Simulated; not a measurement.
Runs of the program on NbAs2. Symmetry: C2/m, No. 12, monoclinic system. The conventional cell has a = 9.368 Å, b = 3.396 Å, c = 7.799 Å, α = 90.00°, β = 119.42°, γ = 90.00°. Nb (site symmetry m) has 8 As at 2.66 to 2.74 Å and 1 Nb at 3.04 Å as nearest neighbours. As (site symmetry m) has 1 As at 2.44 Å and 3 Nb at 2.66 to 2.67 Å as nearest neighbours. As (site symmetry m) has 5 Nb at 2.70 to 2.74 Å and 3 As at 2.98 to 3.07 Å as nearest neighbours.

```tsv
level	U	hubbard projectors	double counting	gap on the mesh (eV)	pressure (GPa)	largest force (eV/Å)
PBEsol+U	Nb d U = 5 eV	ortho-atomic (the default)	fll (the default)	none	-0.9	0.18
PBEsol	-	-	-	none	(b)	0.19
PBEsol+U	Nb d U = 6 eV	ortho-atomic (the default)	fll (the default)	none	-0.4	(c)
PBEsol+U	Nb d U = 1 eV	ortho-atomic (the default)	fll (the default)	none	(a)	0.18
PBEsol+U	Nb d U = 2 eV	ortho-atomic (the default)	fll (the default)	none	-1.8	0.17
```

Alike in all rows: task projected density of states; potentials or basis built-in PAW; no spin polarisation; cell as given; k mesh 9 × 9 × 4; cutoff (eV) 420; smearing fermi-dirac 0.05 eV.

Task: Estimate the missing entries.

Result: (a) -2.1; (b) -2.4; (c) 0.20.

Caveats: the PAW data sets come from PBE, with cores solved anew for the run's functional, which leaves a small shift of forces and pressure; the density of states is complete only up to the lowest level of the last band computed; U without spin polarisation on a metal has little footing (some runs); the U is typed as a test and isn't derived for this compound (some runs).

A k mesh can miss the band edges, and the runs leave out spin-orbit coupling on As, Nb.

A gap of «none» marks a metal or a gap under the smearing width.

Time and hardware: 5 timed runs behind this (inputs of 6 atoms) took 18 to 22 s of wall time each (median 22 s), on 2 threads of AMD EPYC 9R45 (Zen 5). Launch command: `dft run input.yaml --threads 2 --pin off --max-ram 5632MiB --backend cpu --events-out ev --progress --plain --runs-dir out`. The hosts were shared, and the program was a development build.
